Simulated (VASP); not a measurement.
## GdBi: single point with PBE

The system is GdBi.

```xyz
2
Lattice="0.0000 3.1941 3.1941 3.1941 0.0000 3.1941 3.1941 3.1941 0.0000" Properties=species:S:1:pos:R:3 pbc="T T T"
Bi    3.1822    3.2347    3.1924
Gd   -0.0199   -0.0395    0.0310
```

The cell is a database's computed one.

The cell isn't the ideal one: atoms moved at random, drawn with an rms of 0.05 Å.

```yaml
Program: VASP 6.6.1
Task: single point
Functional: PBE
Potentials_or_basis: VASP PAW PBE potentials, release 64 (Bi_d, Gd)
Cutoff: 520 eV
k_mesh: 7 × 7 × 7
Occupations: fermi-dirac, width 0.05 eV
Spin: collinear spin, ferromagnetic start
Starting_moments: "[0.0, 7.0] μB"
Further_INCAR_settings: ALGO = Normal; EDIFF = 1e-07; NBANDS = 28
```

The pressure is 0.5 GPa and the largest force is 0.359 eV/Å. The band gap on the k mesh is none (metal or under the smearing width) and the net moment is 6.99 μB per cell. The site moments are Bi -0.05; Gd +6.77 μB. The valence electrons inside the program's atomic spheres are Bi 13.06; Gd 15.17.

Forces in eV/Å, atoms in the order of the input:
```
Bi  -0.033 -0.332  0.133
Gd   0.033  0.332 -0.133
```

Stress tensor (GPa, compression positive):
```
 0.36 -0.02  0.01
-0.02  0.75  0.06
 0.01  0.06  0.42
```

Levels at points of the mesh, in eV from the Fermi level:
Spin up:
```tsv
k point	band 18	band 19	band 20	band 21	band 22	band 23
(0.00, 0.00, 0.00)	0.75	0.76	0.90	0.98	1.22	1.25
```
Spin down:
| k point | band 11 | band 12 | band 13 | band 14 | band 15 | band 16 |
| --- | --- | --- | --- | --- | --- | --- |
| (0.00, 0.00, 0.00) | -0.18 | -0.18 | -0.18 | 0.34 | 0.48 | 0.48 |

It took 14 min on 1 thread of Intel(R) Xeon(R) 6975P-C (Granite Rapids), with other jobs on the host, peak memory 0.65 GiB.

Caveat: spin-orbit coupling is left out, which moves the levels of the heavy elements; without U or exact exchange the f levels are misplaced, which can shift volumes. The state reached can hang on the start; a lower one may exist.
